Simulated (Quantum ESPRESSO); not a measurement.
# ZrTiN2 (P4/mmm) in Quantum ESPRESSO: single point with PBE

Aim: the single point of ZrTiN2 with PBE.

All numbers are computed with Quantum ESPRESSO 7.5; they aren't measurements. Logs are shortened: lines on timing, memory, paths and dates and some standing lists are left out, and cuts for length are marked.

### Step 1. The structure

Symmetry: P4/mmm, No. 123, tetragonal system. Conventional cell: a = 3.159 Å, b = 3.159 Å, c = 4.460 Å, α = 90.00°, β = 90.00°, γ = 90.00°. Zr (site symmetry 4/mmm) is surrounded by 6 N at 2.23 Å. Ti (site symmetry 4/mmm) is surrounded by 6 N at 2.23 Å. Around N (site symmetry 4/mmm) lie 2 Ti at 2.23 Å and 4 Zr at 2.23 Å. Around N (site symmetry 4/mmm) lie 2 Zr at 2.23 Å and 4 Ti at 2.23 Å.

The cell comes from a database or a generator and needn't be the stable form of this composition.

### Step 2. Single point, PBE

run.py reads:

```python
import numpy as np
from ase.calculators.espresso import Espresso, EspressoProfile
from ase import Atoms

atoms = Atoms(['Zr', 'Ti', 'N', 'N'],
              cell=[[3.158743, 0.0, 0.0], [0.0, 3.158743, 0.0], [0.0, 0.0, 4.459663]],
              scaled_positions=[[0.0, 0.0, 0.0], [0.5, 0.5, 0.5], [0.5, 0.5, 0.0], [0.0, 0.0, 0.5]],
              pbc=True)

input_data = {
    'control': {'calculation': 'scf', 'prefix': 'pwscf', 'outdir': './tmp', 'tprnfor': True, 'tstress': True, 'disk_io': 'nowf'},
    'system': {'ecutwfc': 60.0, 'ecutrho': 480.0, 'nbnd': 25, 'occupations': 'smearing', 'smearing': 'fd', 'degauss': 0.00367493},
    'electrons': {'conv_thr': 8e-10, 'electron_maxstep': 120, 'mixing_beta': 0.5},
}
pseudopotentials = {'Zr': 'Zr_pbe_v1.uspp.F.UPF', 'Ti': 'ti_pbe_v1.4.uspp.F.UPF', 'N': 'N.pbe-n-radius_5.UPF'}
profile = EspressoProfile(command='pw.x', pseudo_dir='pseudo')
dft = Espresso(profile=profile, input_data=input_data, pseudopotentials=pseudopotentials, kpts=(8, 8, 6), koffset=(0, 0, 0))
atoms.calc = dft

print(f'energy {atoms.get_potential_energy():.8f} eV')
print('forces (eV/A)')
print(np.round(atoms.get_forces(), 6))
print('stress (eV/A^3, Voigt)')
print(np.round(atoms.get_stress(), 8))
print(f'Fermi level {dft.get_fermi_level():.4f} eV')
```

Potentials or basis: SSSP 1.3 efficiency PBE.

The run is started by

```sh
OMP_NUM_THREADS=1 python run.py
```

What it wrote:

```text
energy -3527.63435349 eV
forces (eV/A)
[[0. 0. 0.]
 [0. 0. 0.]
 [0. 0. 0.]
 [0. 0. 0.]]
stress (eV/A^3, Voigt)
[ 0.02037943  0.02037943  0.01679769 -0.         -0.         -0.        ]
Fermi level 16.8730 eV
```

espresso.pwi:

```text
&CONTROL
   calculation      = 'scf'
   tstress          = .true.
   tprnfor          = .true.
   outdir           = './tmp'
   prefix           = 'pwscf'
   disk_io          = 'nowf'
   pseudo_dir       = 'pseudo'
/
&SYSTEM
   nbnd             = 25
   ecutwfc          = 60.0
   ecutrho          = 480.0
   occupations      = 'smearing'
   degauss          = 0.00367493
   smearing         = 'fd'
   ntyp             = 3
   nat              = 4
   ibrav            = 0
/
&ELECTRONS
   electron_maxstep = 120
   conv_thr         = 8e-10
   mixing_beta      = 0.5
/
&IONS
/
&CELL
/
&FCP
/
&RISM
/
ATOMIC_SPECIES
Zr 91.224 Zr_pbe_v1.uspp.F.UPF
Ti 47.867 ti_pbe_v1.4.uspp.F.UPF
N 14.007 N.pbe-n-radius_5.UPF

K_POINTS automatic
8 8 6  0 0 0

CELL_PARAMETERS angstrom
3.15874300000000 0.00000000000000 0.00000000000000
0.00000000000000 3.15874300000000 0.00000000000000
0.00000000000000 0.00000000000000 4.45966300000000

ATOMIC_POSITIONS angstrom
Zr 0.0000000000 0.0000000000 0.0000000000  
Ti 1.5793715000 1.5793715000 2.2298315000  
N 1.5793715000 1.5793715000 0.0000000000  
N 0.0000000000 0.0000000000 2.2298315000
```

espresso.pwo:

```text
This program is part of the open-source Quantum ESPRESSO suite
     for quantum simulation of materials; please cite
         "P. Giannozzi et al., J. Phys.:Condens. Matter 21 395502 (2009);
         "P. Giannozzi et al., J. Phys.:Condens. Matter 29 465901 (2017);
         "P. Giannozzi et al., J. Chem. Phys. 152 154105 (2020);
     in publications or presentations arising from this work. More details at

Warning: card &CELL ignored
Warning: card &FCP ignored
Warning: card &RISM ignored

     Message from routine setup:
     using ibrav=0 with symmetry is DISCOURAGED, use correct ibrav instead

     G-vector sticks info
     --------------------
     sticks:   dense  smooth     PW     G-vecs:    dense   smooth      PW
     Sum        1361     673    213                53211    18801    3227

     Using Slab Decomposition

     bravais-lattice index     =            0
     lattice parameter (alat)  =       5.9692  a.u.
     unit-cell volume          =     300.2806 (a.u.)^3
     number of atoms/cell      =            4
     number of atomic types    =            3
     number of electrons       =        34.00
     number of Kohn-Sham states=           25
     kinetic-energy cutoff     =      60.0000  Ry
     charge density cutoff     =     480.0000  Ry
     scf convergence threshold =      8.0E-10
     mixing beta               =       0.5000
     number of iterations used =            8  plain     mixing
     Exchange-correlation= PBE
                           (   1   4   3   4   0   0   0)

     celldm(1)=   5.969159  celldm(2)=   0.000000  celldm(3)=   0.000000
     celldm(4)=   0.000000  celldm(5)=   0.000000  celldm(6)=   0.000000

     crystal axes: (cart. coord. in units of alat)
               a(1) = (   1.000000   0.000000   0.000000 )
               a(2) = (   0.000000   1.000000   0.000000 )
               a(3) = (   0.000000   0.000000   1.411847 )

     reciprocal axes: (cart. coord. in units 2 pi/alat)
               b(1) = (  1.000000  0.000000  0.000000 )
               b(2) = (  0.000000  1.000000  0.000000 )
               b(3) = (  0.000000  0.000000  0.708292 )

     PseudoPot. # 1 for Zr read from file:
     Zr_pbe_v1.uspp.F.UPF
     Pseudo is Ultrasoft + core correction, Zval = 12.0
     Generated by new atomic code, or converted to UPF format
     Using radial grid of  887 points,  6 beta functions with:
                l(1) =   0
                l(2) =   0
                l(3) =   1
                l(4) =   1
                l(5) =   2
                l(6) =   2
     Q(r) pseudized with  6 coefficients,  rinner =    1.200   1.200   1.200
                                                       1.200   1.200

     PseudoPot. # 2 for Ti read from file:
     ti_pbe_v1.4.uspp.F.UPF
     Pseudo is Ultrasoft + core correction, Zval = 12.0
     Generated by new atomic code, or converted to UPF format
     Using radial grid of  851 points,  6 beta functions with:
                l(1) =   0
                l(2) =   0
                l(3) =   1
                l(4) =   1
                l(5) =   2
                l(6) =   2
     Q(r) pseudized with  6 coefficients,  rinner =    1.000   1.000   1.000
                                                       1.000   1.000

     PseudoPot. # 3 for N  read from file:
     N.pbe-n-radius_5.UPF
     Pseudo is Ultrasoft + core correction, Zval =  5.0
     Generated using "atomic" code by A. Dal Corso  v.5.1
     Using radial grid of 1085 points,  4 beta functions with:
                l(1) =   0
                l(2) =   0
                l(3) =   1
                l(4) =   1
     Q(r) pseudized with 0 coefficients

     atomic species   valence    mass     pseudopotential
     Zr               12.00    91.22400     Zr( 1.00)
     Ti               12.00    47.86700     Ti( 1.00)
     N                 5.00    14.00700     N ( 1.00)

     16 Sym. Ops., with inversion, found

   Cartesian axes

     site n.     atom                  positions (alat units)
         1        Zr     tau(   1) = (   0.0000000   0.0000000   0.0000000  )
         2        Ti     tau(   2) = (   0.5000000   0.5000000   0.7059237  )
         3        N      tau(   3) = (   0.5000000   0.5000000   0.0000000  )
         4        N      tau(   4) = (   0.0000000   0.0000000   0.7059237  )

     number of k points=    60  Fermi-Dirac smearing, width (Ry)=  0.0037
                       cart. coord. in units 2pi/alat
        k(    1) = (   0.0000000   0.0000000   0.0000000), wk =   0.0052083
        k(    2) = (   0.0000000   0.0000000   0.1180486), wk =   0.0104167
        k(    3) = (   0.0000000   0.0000000   0.2360973), wk =   0.0104167
        k(    4) = (   0.0000000   0.0000000  -0.3541459), wk =   0.0052083
        k(    5) = (   0.0000000   0.1250000   0.0000000), wk =   0.0208333
        k(    6) = (   0.0000000   0.1250000   0.1180486), wk =   0.0416667
[... 52 lines left out ...]
        k(   59) = (  -0.5000000  -0.5000000   0.2360973), wk =   0.0104167
        k(   60) = (  -0.5000000  -0.5000000  -0.3541459), wk =   0.0052083

     Dense  grid:    53211 G-vectors     FFT dimensions: (  45,  45,  60)

     Smooth grid:    18801 G-vectors     FFT dimensions: (  30,  30,  45)

     Check: negative core charge=   -0.000005

     Initial potential from superposition of free atoms

     starting charge      32.9978, renormalised to      34.0000

     negative rho (up, down):  6.309E-02 0.000E+00
     Starting wfcs are   31 randomized atomic wfcs

     Self-consistent Calculation

     iteration #  1     ecut=    60.00 Ry     beta= 0.50
     Davidson diagonalization with overlap
     ethr =  1.00E-02,  avg # of iterations =  2.4

     negative rho (up, down):  6.274E-02 0.000E+00

     total energy              =    -258.86693556 Ry
     estimated scf accuracy    <       1.05722959 Ry

     iteration #  2     ecut=    60.00 Ry     beta= 0.50
     Davidson diagonalization with overlap
     ethr =  3.11E-03,  avg # of iterations =  3.6
[... 87 lines left out ...]
     iteration # 12     ecut=    60.00 Ry     beta= 0.50
     Davidson diagonalization with overlap
     ethr =  3.94E-12,  avg # of iterations =  4.2

     negative rho (up, down):  6.381E-02 0.000E+00

     End of self-consistent calculation

          k = 0.0000 0.0000 0.0000 (  2397 PWs)   bands (ev):

   -41.0420 -32.4071 -17.3227 -17.2252 -17.2252 -10.6092 -10.2695 -10.2695
     0.4838   1.3602  11.8674  13.7777  13.7945  13.7945  14.5771  14.5771
    14.6347  16.4069  16.4069  16.4440  17.5616  17.7132  19.9314  20.3260
    20.3260

          k = 0.0000 0.0000 0.1180 (  2393 PWs)   bands (ev):

   -41.0419 -32.4072 -17.3225 -17.2248 -17.2248 -10.6380 -10.2699 -10.2699
     0.6461   1.4470  11.5542  13.5131  13.7423  13.7423  13.9097  14.2805
    14.2805  16.2077  16.9007  16.9007  17.5980  18.4390  19.8739  20.3645
    20.3645
[... 113 lines left out ...]
          k = 0.0000-0.5000 0.2361 (  2358 PWs)   bands (ev):

   -41.0252 -32.3407 -17.4298 -17.3100 -17.1983 -11.0879 -10.5894 -10.1578
     2.4637   2.7179   9.3068   9.6935  11.2061  11.5578  11.8721  11.9348
    18.0199  18.2165  18.2965  19.6312  20.0259  20.4083  21.0600  21.5912
    22.3530

          k = 0.0000-0.5000-0.3541 (  2340 PWs)   bands (ev):

   -41.0251 -32.3404 -17.4321 -17.3149 -17.1982 -11.0794 -10.6024 -10.1570
     2.6865   2.8037   9.0180   9.4975  11.1567  11.2070  11.8429  11.8558
    18.2059  18.3276  18.5063  20.2737  20.4505  20.4719  21.5376  21.6970
    21.8007

          k = 0.1250 0.1250 0.0000 (  2371 PWs)   bands (ev):

   -41.0371 -32.3881 -17.3149 -17.2524 -17.2485 -10.5916 -10.4082 -10.3589
     0.8529   1.6109  11.8019  12.4392  12.5550  12.8371  14.0641  14.1553
    15.6995  15.9309  17.3239  17.4697  17.8106  18.7420  19.9629  20.2048
    20.8177
[... 92 lines left out ...]
          k = 0.1250-0.5000 0.2361 (  2356 PWs)   bands (ev):

   -41.0228 -32.3315 -17.4228 -17.3064 -17.2255 -11.0561 -10.5816 -10.2664
     2.4227   2.4850   9.5182  10.0499  11.4499  11.6504  11.9240  11.9909
    17.5954  17.8061  18.3829  19.6362  19.7529  20.5748  20.8321  21.1929
    23.4252

          k = 0.1250-0.5000-0.3541 (  2368 PWs)   bands (ev):

   -41.0228 -32.3312 -17.4246 -17.3110 -17.2252 -11.0490 -10.5956 -10.2661
     2.5685   2.6427   9.2369   9.8394  11.3459  11.4076  11.7911  11.9227
    17.9714  18.3313  18.3892  19.3678  20.1412  20.6134  21.3064  21.3279
    22.7265

          k = 0.2500 0.2500 0.0000 (  2360 PWs)   bands (ev):

   -41.0255 -32.3424 -17.3124 -17.3047 -17.2976 -10.6619 -10.5697 -10.5461
     1.4318   1.8925  10.9622  11.7529  11.8400  11.9832  13.6925  13.8188
    14.9497  17.6286  17.6969  18.1224  19.3041  19.5115  19.5215  20.0553
    21.3647
[... 64 lines left out ...]
          k = 0.2500-0.5000 0.2361 (  2352 PWs)   bands (ev):

   -41.0172 -32.3091 -17.4058 -17.2978 -17.2905 -10.9774 -10.5628 -10.5202
     1.9660   2.3237  10.1031  10.9152  11.6845  11.9219  12.1344  12.3056
    16.9217  17.0489  18.5481  19.1948  19.6361  20.3527  20.4461  21.0715
    23.2613

          k = 0.2500-0.5000-0.3541 (  2352 PWs)   bands (ev):

   -41.0172 -32.3089 -17.4066 -17.3014 -17.2901 -10.9738 -10.5791 -10.5209
     2.0459   2.5379   9.8400  10.6472  11.6245  11.7552  11.9546  12.0702
    17.5980  17.9099  18.5341  18.5942  19.3808  20.5217  20.7905  21.0819
    23.1630

          k = 0.3750 0.3750 0.0000 (  2362 PWs)   bands (ev):

   -41.0140 -32.2968 -17.3647 -17.3609 -17.2825 -10.8181 -10.7740 -10.4964
     1.4026   1.6927  11.2751  11.8254  12.3781  12.6431  13.7730  13.8626
    14.1384  15.7255  18.3949  18.6277  19.4334  19.9257  19.9806  21.2363
    21.5803
[... 36 lines left out ...]
          k = 0.3750-0.5000 0.2361 (  2354 PWs)   bands (ev):

   -41.0115 -32.2867 -17.3887 -17.3551 -17.2888 -10.8961 -10.7637 -10.5435
     1.4933   2.2249  10.9001  11.5142  11.8488  12.1576  12.5522  12.6040
    16.5027  16.5433  18.7060  19.0031  19.3380  19.7051  19.8604  21.7055
    22.7067

          k = 0.3750-0.5000-0.3541 (  2360 PWs)   bands (ev):

   -41.0115 -32.2864 -17.3884 -17.3544 -17.2919 -10.8962 -10.7650 -10.5625
     1.5714   2.4340  10.6712  11.3832  11.4448  12.0192  12.3206  12.4246
    17.4210  17.5265  18.4056  18.6037  18.8356  19.6524  20.2078  21.7112
    22.6859

          k =-0.5000-0.5000 0.0000 (  2324 PWs)   bands (ev):

   -41.0093 -32.2780 -17.3842 -17.3842 -17.2769 -10.8567 -10.8567 -10.4746
     1.0882   1.6321  11.8144  11.8144  13.3186  13.8385  13.8385  13.9006
    13.9006  14.2644  18.3780  18.7639  18.9194  19.9584  19.9584  21.5742
    22.4258

          k =-0.5000-0.5000 0.1180 (  2340 PWs)   bands (ev):

   -41.0093 -32.2778 -17.3833 -17.3833 -17.2796 -10.8584 -10.8584 -10.4951
     1.1594   1.8063  11.7038  11.7038  12.8192  13.0802  13.0802  13.4969
    15.0448  15.0448  18.7648  18.8603  19.0267  19.7944  19.7944  22.0469
    22.2474

          k =-0.5000-0.5000 0.2361 (  2364 PWs)   bands (ev):

   -41.0092 -32.2773 -17.3817 -17.3817 -17.2852 -10.8617 -10.8617 -10.5356
     1.3080   2.1840  11.4773  11.4773  12.0016  12.2313  12.7006  12.7006
    16.4208  16.4208  18.7664  19.1254  19.2231  19.2231  19.6112  22.0523
    22.4295

          k =-0.5000-0.5000-0.3541 (  2352 PWs)   bands (ev):

   -41.0092 -32.2771 -17.3808 -17.3808 -17.2880 -10.8633 -10.8633 -10.5556
     1.3857   2.3912  11.3674  11.3674  11.6463  11.6658  12.5964  12.5964
    17.4022  17.4022  18.5417  18.5417  18.7673  19.1544  19.9217  22.0550
    22.3874

     the Fermi energy is    16.8730 ev

!    total energy              =    -259.27636543 Ry
     estimated scf accuracy    <          2.8E-10 Ry
     smearing contrib. (-TS)   =      -0.00158537 Ry
     internal energy E=F+TS    =    -259.27478006 Ry

     The total energy is F=E-TS. E is the sum of the following terms:
     one-electron contribution =     -35.18934300 Ry
     hartree contribution      =      37.54448662 Ry
     xc contribution           =     -46.95319180 Ry
     ewald contribution        =    -214.67673188 Ry

     convergence has been achieved in  12 iterations

     negative rho (up, down):  6.381E-02 0.000E+00

     Forces acting on atoms (cartesian axes, Ry/au):

     atom    1 type  1   force =     0.00000000    0.00000000    0.00000000
     atom    2 type  2   force =     0.00000000    0.00000000    0.00000000
     atom    3 type  3   force =     0.00000000    0.00000000    0.00000000
     atom    4 type  3   force =     0.00000000    0.00000000    0.00000000

     Total force =     0.000000     Total SCF correction =     0.000000

     Computing stress (Cartesian axis) and pressure

     negative rho (up, down):  6.381E-02 0.000E+00
          total   stress  (Ry/bohr**3)                   (kbar)     P=      -30.74
  -0.00022196   0.00000000   0.00000000          -32.65        0.00        0.00
   0.00000000  -0.00022196   0.00000000            0.00      -32.65        0.00
   0.00000000   0.00000000  -0.00018295            0.00        0.00      -26.91

=------------------------------------------------------------------------------=
   JOB DONE.
=------------------------------------------------------------------------------=
```

Wall time 62 s (1 thread of Arm Neoverse V2, shared host); peak memory 0.28 GiB.

Results:

```yaml
Free_energy: -3527.6347 eV
Pressure: -3.1 GPa
Band_gap_on_the_k_mesh: none (metal or under the smearing width)
```

Stress tensor (GPa, compression positive):
```
-3.27  0.00  0.00
 0.00 -3.27  0.00
 0.00  0.00 -2.69
```

Levels at points of the mesh, in eV from the Fermi level:
```
              k point  band 15  band 16  band 17  band 18  band 19  band 20
   (0.00, 0.00, 0.00)    -2.30    -2.30    -2.24    -0.47    -0.47    -0.43
  (0.00, 0.00, -0.50)    -3.13    -3.13    -2.18    -1.74     0.85     1.33
  (0.00, -0.50, 0.00)    -4.68    -4.04     0.62     1.11     1.34     2.16
 (0.00, -0.50, -0.50)    -5.03    -5.02     1.33     1.45     1.63     3.40
 (-0.50, -0.50, 0.00)    -3.03    -2.97    -2.97    -2.61     1.51     1.89
(-0.50, -0.50, -0.50)    -4.28    -4.28     0.53     0.53     1.67     1.67
```

### Step 3. For comparison

An earlier run on the cell as given: functional PBE; potentials or basis SSSP 1.3 efficiency PBE; cutoff 816 eV; density cutoff 6531 eV; k mesh 8 × 8 × 6; occupations fermi-dirac, width 0.05 eV; no spin polarisation.

* Pressure: -3.1 GPa
* Band gap on the k mesh: none (metal or under the smearing width)
